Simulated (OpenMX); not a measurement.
# In (P-1) in OpenMX: convergence with NumGridK

Aim: find how far NumGridK must go before the results for In settle, at PBE. This setting moves, with any that are tied to it; all else stays.

Program: OpenMX 3.8.5. These are calculated values, not measurements. Logs are shortened: lines on timing, memory, paths and dates and some standing lists are left out, and cuts for length are marked.

### Step 1. The cell of the first run

The typed cell holds 2 atoms: a = 3.335 Å, b = 3.335 Å, c = 5.509 Å, α = 90.00°, β = 90.00°, γ = 120.00°.

This isn't the form of In at room conditions, which is tetragonal.

The cell isn't the ideal one: atoms moved at random, drawn with an rms of 0.02 Å.

### Step 2. With NumGridK 400 200

Contents of In.dat:

```
System.CurrrentDirectory             ./
System.Name                          In
DATA.PATH                            ./DFT_DATA13
level.of.stdout                      1
level.of.fileout                     0
Species.Number                       1
<Definition.of.Atomic.Species
  In  In7.0-s3p2d2           In_PBE13
Definition.of.Atomic.Species>

Atoms.Number                         2
Atoms.SpeciesAndCoordinates.Unit     AU
<Atoms.SpeciesAndCoordinates
    1  In    3.1495908723    1.8323076855    7.8412471925   6.500  6.500
    2  In    0.0112164603    3.6233312955    2.6093973618   6.500  6.500
Atoms.SpeciesAndCoordinates>

Atoms.UnitVectors.Unit               AU
<Atoms.UnitVectors
     6.3031527308    0.0000000000    0.0000000000
    -3.1515763654    5.4586903889    0.0000000000
     0.0000000000    0.0000000000   10.4107713002
Atoms.UnitVectors>

scf.XcType                           GGA-PBE
scf.SpinPolarization                 off
scf.ElectronicTemperature            580.226
scf.energycutoff                     500.0
scf.maxIter                          100
scf.EigenvalueSolver                 band
scf.Kgrid                            7 7 5
scf.Mixing.Type                      rmm-diisk
scf.Init.Mixing.Weight               0.05
scf.Min.Mixing.Weight                0.001
scf.Max.Mixing.Weight                0.3
scf.Mixing.History                   25
scf.Mixing.StartPulay                8
scf.criterion                        1.0e-8
scf.stress.tensor                    on
MD.Type                              nomd
1DFFT.EnergyCutoff                   400.0
1DFFT.NumGridK                       200
```

Potentials or basis: OpenMX 2013 PBE set, In7.0-s3p2d2, grid cutoff 500 Ry.

Run with:

```sh
> openmx In.dat -nt 1 > In.std
```

In.out:

```text
Required cutoff energy (Ryd) for 3D-grids = 500.0000
      Used cutoff energy (Ryd) for 3D-grids = 529.9596, 529.9596, 512.2199
  Num. of grids of a-, b-, and c-axes = 40, 40, 75

  Num.Grid1.    40
  Num.Grid2.    40
  Num.Grid3.    75

  Cell_Volume =    358.202983693273 (Bohr^3)
  GridVol     =      0.002985024864 (Bohr^3)
  Cell vectors (bohr) of the grid cell (gtv)
    gtv_a =  0.157578818270,  0.000000000000,  0.000000000000
    gtv_b = -0.078789409135,  0.136467259723,  0.000000000000
    gtv_c =  0.000000000000,  0.000000000000,  0.138810284003
    |gtv_a| =  0.157578818270
    |gtv_b| =  0.157578818272
    |gtv_c| =  0.138810284003

***********************************************************

***********************************************************
                  SCF history at MD= 1
***********************************************************

   SCF=   1  NormRD=  1.000000000000  Uele= -14.547541670649
   SCF=   2  NormRD=  0.435812493363  Uele= -14.586483782878
   SCF=   3  NormRD=  0.396360683966  Uele= -14.622900262017
   SCF=   4  NormRD=  0.229244066116  Uele= -14.784129246134
   SCF=   5  NormRD=  0.143341314354  Uele= -14.875570581116
   SCF=   6  NormRD=  0.096720506937  Uele= -14.928393891788
   SCF=   7  NormRD=  0.068881250856  Uele= -14.959505260986
   SCF=   8  NormRD=  0.050482409540  Uele= -14.978216263066
   SCF=   9  NormRD=  0.004645856227  Uele= -15.009679773533
   SCF=  10  NormRD=  0.000259188286  Uele= -15.011642808741
   SCF=  11  NormRD=  0.000136222460  Uele= -15.011618999657
   SCF=  12  NormRD=  0.000003261862  Uele= -15.011619386018
   SCF=  13  NormRD=  0.000000180632  Uele= -15.011620539027
   SCF=  14  NormRD=  0.000000034829  Uele= -15.011620498294
   SCF=  15  NormRD=  0.000000005741  Uele= -15.011620486421
   SCF=  16  NormRD=  0.000000000739  Uele= -15.011620481504

***********************************************************
        Total energy (Hartree) at MD = 1
***********************************************************

  Uele.        -15.011620481504

  Ukin.         89.911193444637
  UH0.       -1094.384110192323
  UH1.           0.002573119043
  Una.         -69.952529974774
  Unl.         -14.338961474949
  Uxc0.         -8.857889257094
  Uxc1.         -8.857889257094
  Ucore.       991.547686164461
  Uhub.          0.000000000000
  Ucs.           0.000000000000
  Uzs.           0.000000000000
  Uzo.           0.000000000000
  Uef.           0.000000000000
  UvdW           0.000000000000
[... 110 lines left out ...]
   [... 18 higher levels ...]

***********************************************************
                   Mulliken populations
***********************************************************

  Total spin moment (muB)   0.000000000

                    Up spin      Down spin     Sum           Diff
      1   In      6.500000000  6.500000000  13.000000000   0.000000000
      2   In      6.500000000  6.500000000  13.000000000   0.000000000

 Sum of MulP: up   =    13.00000 down          =    13.00000
              total=    26.00000 ideal(neutral)=    26.00000

  Decomposed Mulliken populations

    1   In          Up spin      Down spin     Sum           Diff
            multiple
  s           0    0.800692126  0.800692126   1.601384253   0.000000000
   sum over m      0.800692126  0.800692126   1.601384253   0.000000000
  s           1    0.007947120  0.007947120   0.015894240   0.000000000
   sum over m      0.007947120  0.007947120   0.015894240   0.000000000
  s           2   -0.000421577 -0.000421577  -0.000843154   0.000000000
   sum over m     -0.000421577 -0.000421577  -0.000843154   0.000000000
   sum over m+mul  0.808217670  0.808217670   1.616435339   0.000000000
  px          0    0.224555773  0.224555773   0.449111545   0.000000000
  py          0    0.224463964  0.224463964   0.448927928   0.000000000
  pz          0    0.222270740  0.222270740   0.444541479   0.000000000
   sum over m      0.671290476  0.671290476   1.342580952   0.000000000
  px          1   -0.017460625 -0.017460625  -0.034921250   0.000000000
  py          1   -0.017468005 -0.017468005  -0.034936010   0.000000000
  pz          1   -0.017758177 -0.017758177  -0.035516354   0.000000000
   sum over m     -0.052686807 -0.052686807  -0.105373614   0.000000000
   sum over m+mul  0.618603669  0.618603669   1.237207338   0.000000000
  d3z^2-r^2   0    0.998148887  0.998148887   1.996297775   0.000000000
  dx^2-y^2    0    0.998222061  0.998222061   1.996444122   0.000000000
  dxy         0    0.998221427  0.998221427   1.996442854   0.000000000
  dxz         0    0.998457977  0.998457977   1.996915955   0.000000000
  dyz         0    0.998486634  0.998486634   1.996973268   0.000000000
   sum over m      4.991536987  4.991536987   9.983073974   0.000000000
  d3z^2-r^2   1    0.015366187  0.015366187   0.030732374   0.000000000
  dx^2-y^2    1    0.015912835  0.015912835   0.031825670   0.000000000
  dxy         1    0.016017401  0.016017401   0.032034803   0.000000000
  dxz         1    0.017161476  0.017161476   0.034322952   0.000000000
  dyz         1    0.017183776  0.017183776   0.034367552   0.000000000
   sum over m      0.081641675  0.081641675   0.163283349   0.000000000
   sum over m+mul  5.073178661  5.073178661  10.146357323   0.000000000

    2   In          Up spin      Down spin     Sum           Diff
            multiple
  s           0    0.800692126  0.800692126   1.601384253   0.000000000
   sum over m      0.800692126  0.800692126   1.601384253   0.000000000
  s           1    0.007947120  0.007947120   0.015894240   0.000000000
   sum over m      0.007947120  0.007947120   0.015894240   0.000000000
  s           2   -0.000421577 -0.000421577  -0.000843154   0.000000000
   sum over m     -0.000421577 -0.000421577  -0.000843154   0.000000000
   sum over m+mul  0.808217670  0.808217670   1.616435339   0.000000000
  px          0    0.224555773  0.224555773   0.449111545   0.000000000
  py          0    0.224463964  0.224463964   0.448927928   0.000000000
  pz          0    0.222270740  0.222270740   0.444541479   0.000000000
   sum over m      0.671290476  0.671290476   1.342580952   0.000000000
  px          1   -0.017460625 -0.017460625  -0.034921250   0.000000000
  py          1   -0.017468005 -0.017468005  -0.034936010   0.000000000
  pz          1   -0.017758177 -0.017758177  -0.035516354   0.000000000
   sum over m     -0.052686807 -0.052686807  -0.105373614   0.000000000
   sum over m+mul  0.618603669  0.618603669   1.237207338   0.000000000
  d3z^2-r^2   0    0.998148887  0.998148887   1.996297775   0.000000000
  dx^2-y^2    0    0.998222061  0.998222061   1.996444122   0.000000000
  dxy         0    0.998221427  0.998221427   1.996442854   0.000000000
  dxz         0    0.998457977  0.998457977   1.996915955   0.000000000
  dyz         0    0.998486634  0.998486634   1.996973268   0.000000000
   sum over m      4.991536987  4.991536987   9.983073974   0.000000000
  d3z^2-r^2   1    0.015366187  0.015366187   0.030732374   0.000000000
  dx^2-y^2    1    0.015912835  0.015912835   0.031825670   0.000000000
  dxy         1    0.016017401  0.016017401   0.032034803   0.000000000
  dxz         1    0.017161476  0.017161476   0.034322952   0.000000000
  dyz         1    0.017183776  0.017183776   0.034367552   0.000000000
   sum over m      0.081641675  0.081641675   0.163283349   0.000000000
   sum over m+mul  5.073178661  5.073178661  10.146357323   0.000000000

***********************************************************
       xyz-coordinates (Ang) and forces (Hartree/Bohr)
***********************************************************

<coordinates.forces
  2
    1    In     1.66669   0.96962   4.14941   0.000030291433 -0.000213899145 -0.000728062654
    2    In     0.00594   1.91738   1.38083  -0.000030291432  0.000213899145  0.000728062654
coordinates.forces>

***********************************************************
       Fractional coordinates of the final structure
***********************************************************

     1     In     0.66751900000516   0.33566800000709   0.75318599999881
     2     In     0.33366600000143   0.66377299999793   0.25064400000314
```

In.std:

```text
*******************************************************
 Welcome to OpenMX   Ver. 3.8.5
 Copyright (C), 2002-2014, T. Ozaki
 OpenMX comes with ABSOLUTELY NO WARRANTY.
 This is free software, and you are welcome to
 redistribute it under the constitution of the GNU-GPL.
*******************************************************
[... 210 lines left out ...]
  Uzs   =       0.000000000000
  Uzo   =       0.000000000000
  Uef   =       0.000000000000
  UvdW  =       0.000000000000
  Utot  =    -114.929927428092

*******************************************************
             MD or geometry opt. at MD = 1
*******************************************************

outputting data on grids to files...

The calculation was normally finished.
```

It took 60 s on 1 thread of Arm Neoverse V1, shared host; peak memory 0.91 GiB.

Results:

* Free energy: -3127.4114 eV
* Pressure: 1.6 GPa
* Largest force: 0.039 eV/Å
* Band gap on the k mesh: none (metal or under the smearing width)

### Step 3. With NumGridK 900 350

Edit In.dat of step 2 so:

```diff
@@ -40,3 +40,3 @@
 MD.Type                              nomd
-1DFFT.EnergyCutoff                   400.0
-1DFFT.NumGridK                       200
+1DFFT.EnergyCutoff                   900.0
+1DFFT.NumGridK                       350
```

Potentials or basis: OpenMX 2013 PBE set, In7.0-s3p2d2, grid cutoff 500 Ry.

Run with:

```sh
> openmx In.dat -nt 1 > In.std
```

Run time: 60 s. Hardware: 1 thread of Arm Neoverse V1, shared host; peak memory 0.91 GiB.

What came out:

| Quantity | Value |
| --- | --- |
| Free energy | -3127.4133 eV |
| Pressure | 1.6 GPa |
| Largest force | 0.039 eV/Å |
| Band gap on the k mesh | none (metal or under the smearing width) |

### Step 4. With NumGridK 1600 500

Edit In.dat of step 3 so:

```diff
@@ -40,3 +40,3 @@
 MD.Type                              nomd
-1DFFT.EnergyCutoff                   900.0
-1DFFT.NumGridK                       350
+1DFFT.EnergyCutoff                   1600.0
+1DFFT.NumGridK                       500
```

Run with:

```sh
> openmx In.dat -nt 1 > In.std
```

It took 61 s on 1 thread of Arm Neoverse V1, shared host; peak memory 0.91 GiB.

What came out:

| Quantity | Value |
| --- | --- |
| Free energy | -3127.4135 eV |
| Pressure | 1.6 GPa |
| Largest force | 0.039 eV/Å |
| Band gap on the k mesh | none (metal or under the smearing width) |

### Step 5. With NumGridK 2500 700

Edit In.dat of step 4 so:

```diff
@@ -40,3 +40,3 @@
 MD.Type                              nomd
-1DFFT.EnergyCutoff                   1600.0
-1DFFT.NumGridK                       500
+1DFFT.EnergyCutoff                   2500.0
+1DFFT.NumGridK                       700
```

Run with:

```sh
> openmx In.dat -nt 1 > In.std
```

Wall time 62 s (1 thread of Arm Neoverse V1, shared host); peak memory 0.91 GiB.

What came out:

```yaml
Free_energy: -3127.4142 eV
Pressure: 1.6 GPa
Largest_force: 0.039 eV/Å
Band_gap_on_the_k_mesh: none (metal or under the smearing width)
```

### Step 6. With NumGridK 3600 900

Edit In.dat of step 5 so:

```diff
@@ -40,3 +40,3 @@
 MD.Type                              nomd
-1DFFT.EnergyCutoff                   2500.0
-1DFFT.NumGridK                       700
+1DFFT.EnergyCutoff                   3600.0
+1DFFT.NumGridK                       900
```

Potentials or basis: OpenMX 2013 PBE set, In7.0-s3p2d2, grid cutoff 500 Ry.

Run with:

```sh
> openmx In.dat -nt 1 > In.std
```

It took 62 s on 1 thread of Arm Neoverse V1, shared host; peak memory 0.91 GiB.

What came out:

```
Free energy            : -3127.4141 eV
Pressure               : 1.6 GPa
Largest force          : 0.039 eV/Å
Band gap on the k mesh : none (metal or under the smearing width)
```

### Step 7. With NumGridK 4900 1200

Edit In.dat of step 6 so:

```diff
@@ -40,3 +40,3 @@
 MD.Type                              nomd
-1DFFT.EnergyCutoff                   3600.0
-1DFFT.NumGridK                       900
+1DFFT.EnergyCutoff                   4900.0
+1DFFT.NumGridK                       1200
```

Run with:

```sh
> openmx In.dat -nt 1 > In.std
```

Run time: 63 s. Hardware: 1 thread of Arm Neoverse V1, shared host; peak memory 0.91 GiB.

Results (log left out):

```yaml
Free_energy: -3127.4160 eV
Pressure: 1.6 GPa
Largest_force: 0.039 eV/Å
Band_gap_on_the_k_mesh: none (metal or under the smearing width)
```

### Step 8. Result

```csv
NumGridK,"energy less the tightest run, at zero smearing (meV/atom)",SCF cycles,CPU time (s),peak memory (GiB)
400 200,2.28,16,60,0.91
900 350,1.35,16,60,0.91
1600 500,1.24,16,61,0.91
2500 700,0.89,16,62,0.91
3600 900,0.94,16,62,0.91
4900 1200,0.00,16,63,0.91
```

Against the tightest run, the energy stays within 1 meV/atom from 2500 700 on. Values are those asked for, which the program may round to a finer grid. The tightest run that finished is the yardstick and may itself not be fully converged.

Caveats: the basis of atomic orbitals isn't converged, which shifts pressures, moduli and gaps.
